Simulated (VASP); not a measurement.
# CsBr (Pm-3m) in VASP: notebook, part 3 of 7

VASP 6.6.1. Earlier steps stand in the parts before.

## 26. Equation of state, PBE, 41.68 Å³/atom

INCAR

```
SYSTEM = CsBr
PREC     = Accurate       ! precision mode
ENCUT    = 400            ! plane-wave cutoff, eV
EDIFF    = 1E-6           ! SCF threshold, eV
ISMEAR   = 0              ! smearing method
SIGMA    = 0.05           ! smearing width, eV
LREAL    = .FALSE.        ! projectors in reciprocal space
LASPH    = .TRUE.         ! aspherical terms in the spheres
NELM     = 100            ! most SCF steps
ALGO     = Normal         ! electronic algorithm
ISIF     = 2              ! what is computed and relaxed
LWAVE    = .FALSE.        ! write WAVECAR
LCHARG   = .FALSE.        ! write CHGCAR
GGA      = PE             ! functional
ADDGRID  = .FALSE.
```

KPOINTS

```
regular mesh
0
G
  3 3 3
  0 0 0
```

POSCAR

```
CsBr
1.0
    4.3684529483      0.0000000000      0.0000000000
    0.0000000000      4.3684529483      0.0000000000
    0.0000000000      0.0000000000      4.3684529483
Cs Br
1 1
Direct
    0.0000000000      0.0000000000      0.0000000000
    0.5000000000      0.5000000000      0.5000000000
```

On the command line:

```console
cat potpaw_PBE.64/Cs_sv/POTCAR potpaw_PBE.64/Br/POTCAR > POTCAR
mpirun -np 1 vasp_std > vasp.out
```

Run time: 4.5 s. Hardware: 1 thread of AMD EPYC 7R13 (Zen 3), shared host; peak memory 0.12 GiB.

These settings aren't checked as converged: the numbers below hold their error.

Results:

- Free energy: -6.0139 eV
- Pressure: 0.2 GPa
- Band gap on the k mesh: 4.31 eV, direct

Caveat: the k mesh is coarse (spacing up to 0.48 Å⁻¹), so the values aren't converged; spin-orbit coupling is left out, which moves the levels of the heavy elements.

## 27. Equation of state, PBE, 39.25 Å³/atom

INCAR, as its differences from that of step 26:

```diff
@@ -2,3 +2,3 @@
 PREC     = Accurate       ! precision mode
-ENCUT    = 400            ! plane-wave cutoff, eV
+ENCUT    = 500            ! plane-wave cutoff, eV
 EDIFF    = 1E-6           ! SCF threshold, eV
```

KPOINTS is that of step 26.

POSCAR

```
CsBr
1.0
    4.2819260788      0.0000000000      0.0000000000
    0.0000000000      4.2819260788      0.0000000000
    0.0000000000      0.0000000000      4.2819260788
Cs Br
1 1
Direct
    0.0000000000      0.0000000000      0.0000000000
    0.5000000000      0.5000000000      0.5000000000
```

Potentials or basis: VASP PAW PBE potentials, release 64 (Cs_sv, Br).

On the command line:

```console
cat potpaw_PBE.64/Cs_sv/POTCAR potpaw_PBE.64/Br/POTCAR > POTCAR
mpirun -np 1 vasp_std > vasp.out
```

It took 6.4 s on 1 thread of AMD EPYC 7R13 (Zen 3), shared host; peak memory 0.14 GiB.

These settings aren't checked as converged: the numbers below hold their error.

What came out:

| Property | Result |
| --- | --- |
| Free energy | -5.9924 eV |
| Pressure | 1.2 GPa |
| Band gap on the k mesh | 4.52 eV, direct |

Caveat: the k mesh is coarse (spacing up to 0.49 Å⁻¹), so the values aren't converged; spin-orbit coupling is left out, which moves the levels of the heavy elements.

## 28. Equation of state, PBE, 41.68 Å³/atom

INCAR is that of step 27.

KPOINTS is that of step 27.

POSCAR

```
CsBr
1.0
    4.3684529483      0.0000000000      0.0000000000
    0.0000000000      4.3684529483      0.0000000000
    0.0000000000      0.0000000000      4.3684529483
Cs Br
1 1
Direct
    0.0000000000      0.0000000000      0.0000000000
    0.5000000000      0.5000000000      0.5000000000
```

On the command line:

```console
cat potpaw_PBE.64/Cs_sv/POTCAR potpaw_PBE.64/Br/POTCAR > POTCAR
mpirun -np 1 vasp_std > vasp.out
```

It took 6.5 s on 1 thread of AMD EPYC 7R13 (Zen 3), shared host; peak memory 0.14 GiB.

These settings aren't checked as converged: the numbers below hold their error.

What came out:

```
Free energy            : -6.0143 eV
Pressure               : 0.3 GPa
Band gap on the k mesh : 4.31 eV, direct
```

Caveat: the k mesh is coarse (spacing up to 0.48 Å⁻¹), so the values aren't converged; spin-orbit coupling is left out, which moves the levels of the heavy elements.

## 29. Equation of state, PBE, 39.25 Å³/atom

INCAR, as its differences from that of step 28:

```diff
@@ -2,3 +2,3 @@
 PREC     = Accurate       ! precision mode
-ENCUT    = 500            ! plane-wave cutoff, eV
+ENCUT    = 300            ! plane-wave cutoff, eV
 EDIFF    = 1E-6           ! SCF threshold, eV
```

KPOINTS

```
regular mesh
0
G
  4 4 4
  0 0 0
```

POSCAR

```
CsBr
1.0
    4.2819260788      0.0000000000      0.0000000000
    0.0000000000      4.2819260788      0.0000000000
    0.0000000000      0.0000000000      4.2819260788
Cs Br
1 1
Direct
    0.0000000000      0.0000000000      0.0000000000
    0.5000000000      0.5000000000      0.5000000000
```

On the command line:

```console
cat potpaw_PBE.64/Cs_sv/POTCAR potpaw_PBE.64/Br/POTCAR > POTCAR
mpirun -np 1 vasp_std > vasp.out
```

Run time: 4.9 s. Hardware: 1 thread of AMD EPYC 7R13 (Zen 3), shared host; peak memory 0.1 GiB.

These settings aren't checked as converged: the numbers below hold their error.

What came out:

```
Free energy            : -6.0021 eV
Pressure               : 1.1 GPa
Band gap on the k mesh : 4.53 eV, direct
```

Caveat: spin-orbit coupling is left out, which moves the levels of the heavy elements.

## 30. Equation of state, PBE, 41.68 Å³/atom

INCAR is that of step 29.

KPOINTS is that of step 29.

POSCAR

```
CsBr
1.0
    4.3684529483      0.0000000000      0.0000000000
    0.0000000000      4.3684529483      0.0000000000
    0.0000000000      0.0000000000      4.3684529483
Cs Br
1 1
Direct
    0.0000000000      0.0000000000      0.0000000000
    0.5000000000      0.5000000000      0.5000000000
```

Potentials or basis: VASP PAW PBE potentials, release 64 (Cs_sv, Br).

On the command line:

```console
cat potpaw_PBE.64/Cs_sv/POTCAR potpaw_PBE.64/Br/POTCAR > POTCAR
mpirun -np 1 vasp_std > vasp.out
```

Wall time 7.7 s (1 thread of AMD EPYC 7R13 (Zen 3), shared host); peak memory 0.12 GiB.

These settings aren't checked as converged: the numbers below hold their error.

Results:

* Free energy: -6.0225 eV
* Pressure: 0.2 GPa
* Band gap on the k mesh: 4.29 eV, indirect (least direct gap 4.31 eV)

Caveat: spin-orbit coupling is left out, which moves the levels of the heavy elements.

## 31. Equation of state, PBE, 39.25 Å³/atom

INCAR, as its differences from that of step 30:

```diff
@@ -2,3 +2,3 @@
 PREC     = Accurate       ! precision mode
-ENCUT    = 300            ! plane-wave cutoff, eV
+ENCUT    = 200            ! plane-wave cutoff, eV
 EDIFF    = 1E-6           ! SCF threshold, eV
```

KPOINTS

```
regular mesh
0
G
  5 5 5
  0 0 0
```

POSCAR

```
CsBr
1.0
    4.2819260788      0.0000000000      0.0000000000
    0.0000000000      4.2819260788      0.0000000000
    0.0000000000      0.0000000000      4.2819260788
Cs Br
1 1
Direct
    0.0000000000      0.0000000000      0.0000000000
    0.5000000000      0.5000000000      0.5000000000
```

On the command line:

```console
cat potpaw_PBE.64/Cs_sv/POTCAR potpaw_PBE.64/Br/POTCAR > POTCAR
mpirun -np 1 vasp_std > vasp.out
```

Run time: 5 s. Hardware: 1 thread of AMD EPYC 7R13 (Zen 3), shared host; peak memory 0.09 GiB.

The run converged, but a check on its numbers failed (symmetry, net force, bounds or a known fault of this set-up), so they aren't taken as properties of the crystal.

Caveat: the cutoff lies under the usual one of these potentials, so the numbers hold a large basis-set error; spin-orbit coupling is left out, which moves the levels of the heavy elements.

## 32. Equation of state, PBE, 41.68 Å³/atom

INCAR is that of step 31.

KPOINTS is that of step 31.

POSCAR

```
CsBr
1.0
    4.3684529483      0.0000000000      0.0000000000
    0.0000000000      4.3684529483      0.0000000000
    0.0000000000      0.0000000000      4.3684529483
Cs Br
1 1
Direct
    0.0000000000      0.0000000000      0.0000000000
    0.5000000000      0.5000000000      0.5000000000
```

On the command line:

```console
cat potpaw_PBE.64/Cs_sv/POTCAR potpaw_PBE.64/Br/POTCAR > POTCAR
mpirun -np 1 vasp_std > vasp.out
```

Wall time 4.7 s (1 thread of AMD EPYC 7R13 (Zen 3), shared host); peak memory 0.09 GiB.

The run converged, but a check on its numbers failed (symmetry, net force, bounds or a known fault of this set-up), so they aren't taken as properties of the crystal.

Caveat: the cutoff lies under the usual one of these potentials, so the numbers hold a large basis-set error; spin-orbit coupling is left out, which moves the levels of the heavy elements.

## 33. Equation of state, PBE, 39.25 Å³/atom

INCAR, as its differences from that of step 32:

```diff
@@ -2,3 +2,3 @@
 PREC     = Accurate       ! precision mode
-ENCUT    = 200            ! plane-wave cutoff, eV
+ENCUT    = 600            ! plane-wave cutoff, eV
 EDIFF    = 1E-6           ! SCF threshold, eV
```

KPOINTS

```
regular mesh
0
G
  3 3 3
  0 0 0
```

POSCAR

```
CsBr
1.0
    4.2819260788      0.0000000000      0.0000000000
    0.0000000000      4.2819260788      0.0000000000
    0.0000000000      0.0000000000      4.2819260788
Cs Br
1 1
Direct
    0.0000000000      0.0000000000      0.0000000000
    0.5000000000      0.5000000000      0.5000000000
```

Potentials or basis: VASP PAW PBE potentials, release 64 (Cs_sv, Br).

On the command line:

```console
cat potpaw_PBE.64/Cs_sv/POTCAR potpaw_PBE.64/Br/POTCAR > POTCAR
mpirun -np 1 vasp_std > vasp.out
```

It took 7.9 s on 1 thread of AMD EPYC 7R13 (Zen 3), shared host; peak memory 0.17 GiB.

These settings aren't checked as converged: the numbers below hold their error.

What came out:

```yaml
Free_energy: -5.9923 eV
Pressure: 1.2 GPa
Band_gap_on_the_k_mesh: 4.52 eV, direct
```

Caveat: the k mesh is coarse (spacing up to 0.49 Å⁻¹), so the values aren't converged; spin-orbit coupling is left out, which moves the levels of the heavy elements.

## 34. Equation of state, PBE, 41.68 Å³/atom

INCAR is that of step 33.

KPOINTS is that of step 33.

POSCAR

```
CsBr
1.0
    4.3684529483      0.0000000000      0.0000000000
    0.0000000000      4.3684529483      0.0000000000
    0.0000000000      0.0000000000      4.3684529483
Cs Br
1 1
Direct
    0.0000000000      0.0000000000      0.0000000000
    0.5000000000      0.5000000000      0.5000000000
```

On the command line:

```console
cat potpaw_PBE.64/Cs_sv/POTCAR potpaw_PBE.64/Br/POTCAR > POTCAR
mpirun -np 1 vasp_std > vasp.out
```

Run time: 8.9 s. Hardware: 1 thread of AMD EPYC 7R13 (Zen 3), shared host; peak memory 0.17 GiB.

These settings aren't checked as converged: the numbers below hold their error.

Results:

```yaml
Free_energy: -6.0143 eV
Pressure: 0.3 GPa
Band_gap_on_the_k_mesh: 4.31 eV, direct
```

Caveat: the k mesh is coarse (spacing up to 0.48 Å⁻¹), so the values aren't converged; spin-orbit coupling is left out, which moves the levels of the heavy elements.

## 35. Equation of state, PBE, 39.25 Å³/atom

INCAR, as its differences from that of step 34:

```diff
@@ -2,3 +2,3 @@
 PREC     = Accurate       ! precision mode
-ENCUT    = 600            ! plane-wave cutoff, eV
+ENCUT    = 350            ! plane-wave cutoff, eV
 EDIFF    = 1E-6           ! SCF threshold, eV
```

KPOINTS

```
regular mesh
0
G
  4 4 4
  0 0 0
```

POSCAR

```
CsBr
1.0
    4.2819260788      0.0000000000      0.0000000000
    0.0000000000      4.2819260788      0.0000000000
    0.0000000000      0.0000000000      4.2819260788
Cs Br
1 1
Direct
    0.0000000000      0.0000000000      0.0000000000
    0.5000000000      0.5000000000      0.5000000000
```

On the command line:

```console
cat potpaw_PBE.64/Cs_sv/POTCAR potpaw_PBE.64/Br/POTCAR > POTCAR
mpirun -np 1 vasp_std > vasp.out
```

Run time: 9 s. Hardware: 1 thread of AMD EPYC 7R13 (Zen 3), shared host; peak memory 0.12 GiB.

The run converged, but some of its settings lie outside the range that counts as converged, so its numbers aren't taken as properties of the crystal.

Results:

```yaml
Free_energy: -6.0014 eV
Pressure: 1.1 GPa
Band_gap_on_the_k_mesh: 4.53 eV, direct
```

Caveat: spin-orbit coupling is left out, which moves the levels of the heavy elements.

## 36. Equation of state, PBE, 41.68 Å³/atom

INCAR is that of step 35.

KPOINTS is that of step 35.

POSCAR

```
CsBr
1.0
    4.3684529483      0.0000000000      0.0000000000
    0.0000000000      4.3684529483      0.0000000000
    0.0000000000      0.0000000000      4.3684529483
Cs Br
1 1
Direct
    0.0000000000      0.0000000000      0.0000000000
    0.5000000000      0.5000000000      0.5000000000
```

Potentials or basis: VASP PAW PBE potentials, release 64 (Cs_sv, Br).

On the command line:

```console
cat potpaw_PBE.64/Cs_sv/POTCAR potpaw_PBE.64/Br/POTCAR > POTCAR
mpirun -np 1 vasp_std > vasp.out
```

Wall time 8.5 s (1 thread of AMD EPYC 7R13 (Zen 3), shared host); peak memory 0.12 GiB.

The run converged, but some of its settings lie outside the range that counts as converged, so its numbers aren't taken as properties of the crystal.

What came out:

| Item | Value |
| --- | --- |
| Free energy | -6.0220 eV |
| Pressure | 0.2 GPa |
| Band gap on the k mesh | 4.29 eV, indirect (least direct gap 4.31 eV) |

Caveat: spin-orbit coupling is left out, which moves the levels of the heavy elements.

## 37. Equation of state, PBE, 39.25 Å³/atom

INCAR, as its differences from that of step 36:

```diff
@@ -2,3 +2,3 @@
 PREC     = Accurate       ! precision mode
-ENCUT    = 350            ! plane-wave cutoff, eV
+ENCUT    = 400            ! plane-wave cutoff, eV
 EDIFF    = 1E-6           ! SCF threshold, eV
```

KPOINTS is that of step 36.

POSCAR

```
CsBr
1.0
    4.2819260788      0.0000000000      0.0000000000
    0.0000000000      4.2819260788      0.0000000000
    0.0000000000      0.0000000000      4.2819260788
Cs Br
1 1
Direct
    0.0000000000      0.0000000000      0.0000000000
    0.5000000000      0.5000000000      0.5000000000
```

On the command line:

```console
cat potpaw_PBE.64/Cs_sv/POTCAR potpaw_PBE.64/Br/POTCAR > POTCAR
mpirun -np 1 vasp_std > vasp.out
```

Run time: 6.9 s. Hardware: 1 thread of AMD EPYC 7R13 (Zen 3), shared host; peak memory 0.12 GiB.

The run converged, but some of its settings lie outside the range that counts as converged, so its numbers aren't taken as properties of the crystal.

What came out:

```
Free energy            : -6.0014 eV
Pressure               : 1.1 GPa
Band gap on the k mesh : 4.53 eV, direct
```

Caveat: spin-orbit coupling is left out, which moves the levels of the heavy elements.

## 38. Equation of state, PBE, 41.68 Å³/atom

INCAR is that of step 37.

KPOINTS is that of step 37.

POSCAR

```
CsBr
1.0
    4.3684529483      0.0000000000      0.0000000000
    0.0000000000      4.3684529483      0.0000000000
    0.0000000000      0.0000000000      4.3684529483
Cs Br
1 1
Direct
    0.0000000000      0.0000000000      0.0000000000
    0.5000000000      0.5000000000      0.5000000000
```

On the command line:

```console
cat potpaw_PBE.64/Cs_sv/POTCAR potpaw_PBE.64/Br/POTCAR > POTCAR
mpirun -np 1 vasp_std > vasp.out
```

Run time: 7 s. Hardware: 1 thread of AMD EPYC 7R13 (Zen 3), shared host; peak memory 0.12 GiB.

These settings aren't checked as converged: the numbers below hold their error.

What came out:

* Free energy: -6.0220 eV
* Pressure: 0.2 GPa
* Band gap on the k mesh: 4.29 eV, indirect (least direct gap 4.31 eV)

Caveat: spin-orbit coupling is left out, which moves the levels of the heavy elements.

## 39. Equation of state, PBE, 39.25 Å³/atom

INCAR, as its differences from that of step 38:

```diff
@@ -5,3 +5,3 @@
 ISMEAR   = 0              ! smearing method
-SIGMA    = 0.05           ! smearing width, eV
+SIGMA    = 0.5            ! smearing width, eV
 LREAL    = .FALSE.        ! projectors in reciprocal space
```

KPOINTS is that of step 38.

POSCAR

```
CsBr
1.0
    4.2819260788      0.0000000000      0.0000000000
    0.0000000000      4.2819260788      0.0000000000
    0.0000000000      0.0000000000      4.2819260788
Cs Br
1 1
Direct
    0.0000000000      0.0000000000      0.0000000000
    0.5000000000      0.5000000000      0.5000000000
```

Potentials or basis: VASP PAW PBE potentials, release 64 (Cs_sv, Br).

On the command line:

```console
cat potpaw_PBE.64/Cs_sv/POTCAR potpaw_PBE.64/Br/POTCAR > POTCAR
mpirun -np 1 vasp_std > vasp.out
```

Wall time 8.3 s (1 thread of AMD EPYC 7R13 (Zen 3), shared host); peak memory 0.12 GiB.

The run converged, but some of its settings lie outside the range that counts as converged, so its numbers aren't taken as properties of the crystal.

What came out:

```yaml
Free_energy: -6.0014 eV
Pressure: 1.1 GPa
Band_gap_on_the_k_mesh: 4.53 eV, direct
```

Caveat: spin-orbit coupling is left out, which moves the levels of the heavy elements.

## 40. Equation of state, PBE, 41.68 Å³/atom

INCAR is that of step 39.

KPOINTS is that of step 39.

POSCAR

```
CsBr
1.0
    4.3684529483      0.0000000000      0.0000000000
    0.0000000000      4.3684529483      0.0000000000
    0.0000000000      0.0000000000      4.3684529483
Cs Br
1 1
Direct
    0.0000000000      0.0000000000      0.0000000000
    0.5000000000      0.5000000000      0.5000000000
```

On the command line:

```console
cat potpaw_PBE.64/Cs_sv/POTCAR potpaw_PBE.64/Br/POTCAR > POTCAR
mpirun -np 1 vasp_std > vasp.out
```

It took 7.4 s on 1 thread of AMD EPYC 7R13 (Zen 3), shared host; peak memory 0.12 GiB.

These settings aren't checked as converged: the numbers below hold their error.

What came out:

```
Free energy            : -6.0220 eV
Pressure               : 0.2 GPa
Band gap on the k mesh : 4.29 eV, indirect (least direct gap 4.31 eV)
```

Caveat: spin-orbit coupling is left out, which moves the levels of the heavy elements.

## 41. Equation of state, PBE, 39.25 Å³/atom

INCAR, as its differences from that of step 40:

```diff
@@ -5,3 +5,3 @@
 ISMEAR   = 0              ! smearing method
-SIGMA    = 0.5            ! smearing width, eV
+SIGMA    = 0.2            ! smearing width, eV
 LREAL    = .FALSE.        ! projectors in reciprocal space
```

KPOINTS is that of step 40.

POSCAR

```
CsBr
1.0
    4.2819260788      0.0000000000      0.0000000000
    0.0000000000      4.2819260788      0.0000000000
    0.0000000000      0.0000000000      4.2819260788
Cs Br
1 1
Direct
    0.0000000000      0.0000000000      0.0000000000
    0.5000000000      0.5000000000      0.5000000000
```

On the command line:

```console
cat potpaw_PBE.64/Cs_sv/POTCAR potpaw_PBE.64/Br/POTCAR > POTCAR
mpirun -np 1 vasp_std > vasp.out
```

Wall time 7.3 s (1 thread of AMD EPYC 7R13 (Zen 3), shared host); peak memory 0.12 GiB.

These settings aren't checked as converged: the numbers below hold their error.

Results:

| Property | Result |
| --- | --- |
| Free energy | -6.0014 eV |
| Pressure | 1.1 GPa |
| Band gap on the k mesh | 4.53 eV, direct |

Caveat: spin-orbit coupling is left out, which moves the levels of the heavy elements.

## 42. Equation of state, PBE, 41.68 Å³/atom

INCAR is that of step 41.

KPOINTS is that of step 41.

POSCAR

```
CsBr
1.0
    4.3684529483      0.0000000000      0.0000000000
    0.0000000000      4.3684529483      0.0000000000
    0.0000000000      0.0000000000      4.3684529483
Cs Br
1 1
Direct
    0.0000000000      0.0000000000      0.0000000000
    0.5000000000      0.5000000000      0.5000000000
```

Potentials or basis: VASP PAW PBE potentials, release 64 (Cs_sv, Br).

On the command line:

```console
cat potpaw_PBE.64/Cs_sv/POTCAR potpaw_PBE.64/Br/POTCAR > POTCAR
mpirun -np 1 vasp_std > vasp.out
```

Wall time 8.8 s (1 thread of AMD EPYC 7R13 (Zen 3), shared host); peak memory 0.12 GiB.

The run converged, but some of its settings lie outside the range that counts as converged, so its numbers aren't taken as properties of the crystal.

Results:

| Property | Result |
| --- | --- |
| Free energy | -6.0220 eV |
| Pressure | 0.2 GPa |
| Band gap on the k mesh | 4.29 eV, indirect (least direct gap 4.31 eV) |

Caveat: spin-orbit coupling is left out, which moves the levels of the heavy elements.

## 43. Equation of state, PBE, 39.25 Å³/atom

INCAR, as its differences from that of step 42:

```diff
@@ -5,3 +5,3 @@
 ISMEAR   = 0              ! smearing method
-SIGMA    = 0.2            ! smearing width, eV
+SIGMA    = 0.01           ! smearing width, eV
 LREAL    = .FALSE.        ! projectors in reciprocal space
```

KPOINTS is that of step 42.

POSCAR

```
CsBr
1.0
    4.2819260788      0.0000000000      0.0000000000
    0.0000000000      4.2819260788      0.0000000000
    0.0000000000      0.0000000000      4.2819260788
Cs Br
1 1
Direct
    0.0000000000      0.0000000000      0.0000000000
    0.5000000000      0.5000000000      0.5000000000
```

On the command line:

```console
cat potpaw_PBE.64/Cs_sv/POTCAR potpaw_PBE.64/Br/POTCAR > POTCAR
mpirun -np 1 vasp_std > vasp.out
```

Wall time 6.8 s (1 thread of AMD EPYC 7R13 (Zen 3), shared host); peak memory 0.12 GiB.

These settings aren't checked as converged: the numbers below hold their error.

What came out:

```
Free energy            : -6.0014 eV
Pressure               : 1.1 GPa
Band gap on the k mesh : 4.53 eV, direct
```

Caveat: spin-orbit coupling is left out, which moves the levels of the heavy elements.

## 44. Equation of state, PBE, 41.68 Å³/atom

INCAR is that of step 43.

KPOINTS is that of step 43.

POSCAR

```
CsBr
1.0
    4.3684529483      0.0000000000      0.0000000000
    0.0000000000      4.3684529483      0.0000000000
    0.0000000000      0.0000000000      4.3684529483
Cs Br
1 1
Direct
    0.0000000000      0.0000000000      0.0000000000
    0.5000000000      0.5000000000      0.5000000000
```

On the command line:

```console
cat potpaw_PBE.64/Cs_sv/POTCAR potpaw_PBE.64/Br/POTCAR > POTCAR
mpirun -np 1 vasp_std > vasp.out
```

Run time: 10 s. Hardware: 1 thread of AMD EPYC 7R13 (Zen 3), shared host; peak memory 0.12 GiB.

These settings aren't checked as converged: the numbers below hold their error.

What came out:

```
Free energy            : -6.0220 eV
Pressure               : 0.2 GPa
Band gap on the k mesh : 4.29 eV, indirect (least direct gap 4.31 eV)
```

Caveat: spin-orbit coupling is left out, which moves the levels of the heavy elements.

(Part 3 of 7 ends here.)
